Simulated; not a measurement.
Input file:

```yaml
crystal:
  lattice:
    - [-1.9275, 1.9275, 4.9925]
    - [1.9275, -1.9275, 4.9925]
    - [1.9275, 1.9275, -4.9925]
  atoms:
    - { symbol: Ca, position: [0.0, 0.0, 0.0] }
    - { symbol: Fe, position: [0.75, 0.25, 0.5] }
    - { symbol: Fe, position: [0.25, 0.75, 0.5] }
    - { symbol: P, position: [0.3643, 0.3643, 0.0] }
    - { symbol: P, position: [0.6357, 0.6357, 0.0] }
basis:
  ecutwfc: 420
kpoints:
  mp_grid: { grid: [14, 14, 14] }
hamiltonian:
  xc: pbe
scf:
  occupations: { method: gaussian, width: 0.1 }
output:
  forces: true
  stress: true
  eigenvalues: true
  populations: true
```

Run as
```bash
dft run input.yaml --threads 2 --pin off --max-ram 5120MiB --backend cpu --events-out ev --progress --plain --runs-dir out
```

These are results of DFT PBE, scalar-relativistic, plane waves, PAW, not measurements.

From the run's log, abridged:

```
Pseudopotentials: kind: paw
Pseudopotential: Ca, paw, valence charge 10, recommended cutoff 420 eV (normal)
Pseudopotential: Fe, paw, valence charge 16, recommended cutoff 420 eV (normal)
Pseudopotential: P, paw, valence charge 5, recommended cutoff 420 eV (normal)
Functional definition: PBE
Crystal: 5 atoms, lattice volume = 74.194 Å³
Basis set: ecut = 420 eV, 1477 PW (Γ), FFT grids on a1+a3, a2+a3, a3, exchange–correlation on 54×54×80 points (8 copies of the dense FFT grid, shifted against one another)
Bands: 32, of which v1, the nominal top of the filled ones, is band 26 counted from 1 (25 counted from 0)
Symmetry: 16 space group operations
Space group: I4/mmm (ITA 139), of the structure as read, at distance tolerance 4.2e-5 Å
k-points: 244 of 2744
Initial density: superposition of atomic densities (neutral atoms: chi_scale 0, normalization atom), corrected by the library's trained network
Initial wavefunctions: pseudopotential atomic-orbital guess
Functional: x = pbe(κ = 0.804, μ = 0.21951497), c = pbe(β = 0.06672455)
SCF iter   1: F=—  HF=-12293.453097 eV  |F-HF|=—  |Δ(HF+E_count)|=         —  Δρ=5.72e-3  dr2=2.85e-2  ethr=1.77e-3  ⟨swp⟩=7.8  Hψ=36930  notcnv=0
SCF iter   2: F=—  HF=-12293.451718 eV  |F-HF|=—  |Δ(HF+E_count)|=   1.38e-3  Δρ=1.28e-3  dr2=1.66e-3  ethr=5.47e-5  ⟨swp⟩=1.9  Hψ=10471  notcnv=0  defer=10
SCF iter   3: F=—  HF=-12293.451545 eV  |F-HF|=—  |Δ(HF+E_count)|=   1.73e-4  Δρ=7.43e-4  dr2=6.93e-4  ethr=3.18e-6  ⟨swp⟩=2.3  Hψ=10451  notcnv=0  defer=10
SCF iter   4: F=—  HF=-12293.451466 eV  |F-HF|=—  |Δ(HF+E_count)|=   7.89e-5  Δρ=1.32e-4  dr2=2.01e-5  ethr=1.33e-6  ⟨swp⟩=2.0  Hψ=9478  notcnv=0  defer=10
SCF iter   5: F=—  HF=-12293.451464 eV  |F-HF|=—  |Δ(HF+E_count)|=   1.89e-6  Δρ=5.21e-5  dr2=2.09e-6  ethr=3.87e-8  ⟨swp⟩=2.2  Hψ=10609  notcnv=0  defer=10
SCF iter   6: F=—  HF=-12293.451464 eV  |F-HF|=—  |Δ(HF+E_count)|=   2.43e-7  Δρ=2.17e-5  dr2=3.91e-7  ethr=4.02e-9  ⟨swp⟩=2.4  Hψ=11557  notcnv=0  defer=10
SCF iter   7: F=-12293.451464 eV  HF=-12293.451464 eV  |F-HF|=3.04e-8  |Δ(HF+E_count)|=   4.40e-8  Δρ=6.93e-6  dr2=4.95e-8  ethr=1.92e-10  ⟨swp⟩=9.6  Hψ=36806  notcnv=0
SCF 1 converged in 7 iterations: F = -12293.451464 eV  dr2 = 4.95e-8
SCF converged after 7 iterations
Free energy (F): -12293.451464 eV
Harris-Foulkes:  -12293.451464 eV  (|F-HF|=3.04e-8)
Internal energy: -12293.440027 eV  (E = F + TS)
E sigma→0 (E₀):  -12293.445745 eV
Entropy (-TS):   -0.011437 eV (-2.287 meV/atom)
Fermi energy:    13.009470 eV
--- Per-component energies (eV) ---
  E_band       = -621.949362
  E_kinetic    = 1137.795990
  E_local      = -6931.444664  (includes V_loc(G=0)·N_el)
  E_nonlocal   = 559.615599
  E_hartree    = 2945.218064
  E_xc         = -502.023066
  E_vxc        = -604.564391  (∫ρ·V_xc dr)
  E_paw        = -4726.959985  (= ΣΔE_a)
  E_vpaw       = -673.772395  (= ΣTr[D̂ρ^β])
  E_aug_tail   = 0.001717  (compensation charges beyond the density's cutoff)
  E_ewald      = -4775.643682
  E_smearing   = -0.011437  (= −TS)
--- Forces (eV/Å), atoms counted from 1 ---
  atom   1  Ca     0.00000000     0.00000000     0.00000000
  atom   2  Fe     0.00000000     0.00000000     0.00000000
  atom   3  Fe     0.00000000     0.00000000     0.00000000
  atom   4  P      0.00000000     0.00000000    -0.86262260
  atom   5  P      0.00000000     0.00000000     0.86262260
--- Stress (GPa, compression-positive) ---
       -4.767036       0.000000       0.000000
        0.000000      -4.767036       0.000000
        0.000000       0.000000      -5.327053
  P = ⅓ Tr σ = -4.9537 GPa (-49.537 kbar)
--- Band table (eV; the first three rows and the last of 244) ---
  k-point 0: bands = ["-73.6273", "-73.6079", "-39.8344", "-39.8344", "-39.7357", "-39.7357", "-39.6119", "-39.5893", "-27.4979", "-8.5575", "-8.5575", "-8.5336", "0.0383", "2.9453", "6.6214", "9.0193", "9.0193", "9.4237", "9.9091", "9.9091", "10.2887", "12.2210", "12.2314", "12.7310", "12.8631", "12.8631", "13.6417", "13.8201", "15.0638", "15.0638", "16.6814", "17.2071"]
  k-point 1: bands = ["-73.6268", "-73.6083", "-39.8350", "-39.8290", "-39.7413", "-39.7352", "-39.6113", "-39.5898", "-27.4972", "-8.5647", "-8.5623", "-8.5319", "0.1168", "2.9392", "6.6949", "8.8587", "9.0237", "9.4727", "9.7159", "9.9336", "10.3482", "12.1961", "12.2163", "12.6566", "12.7880", "12.7897", "13.6470", "13.7106", "14.7378", "15.4041", "16.8778", "17.4763"]
  k-point 2: bands = ["-73.6255", "-73.6097", "-39.8369", "-39.8140", "-39.7569", "-39.7338", "-39.6097", "-39.5913", "-27.4953", "-8.5837", "-8.5759", "-8.5274", "0.3387", "2.9256", "6.8816", "8.5014", "9.0351", "9.2250", "9.6151", "9.9860", "10.4803", "12.1305", "12.1618", "12.4828", "12.5997", "12.6127", "13.3642", "13.8262", "14.2722", "16.1266", "17.0520", "17.1419"]
  k-point 243: bands = ["-73.6273", "-73.6079", "-39.8344", "-39.8344", "-39.7357", "-39.7357", "-39.6120", "-39.5893", "-27.4975", "-8.5571", "-8.5571", "-8.5503", "1.0740", "1.3014", "7.4277", "9.1897", "9.1897", "9.5796", "9.5796", "9.7949", "10.3161", "11.4904", "12.7734", "13.0198", "13.0198", "13.0634", "13.6417", "14.5768", "15.0274", "16.1914", "16.1914", "16.7533"]
--- Löwdin populations: 5 sites ---
  site symbol q [e]
     0     Ca      8.4526
     1     Fe     15.8443
     2     Fe     15.8443
     3      P      5.4075
     4      P      5.4075
  spilling = 0.020074 (of n_electrons = 52.000000)
```

Self-consistency was reached.

Time: 21 s on 2 threads of Arm Neoverse V1, on a shared host, peak memory 0.65 GiB.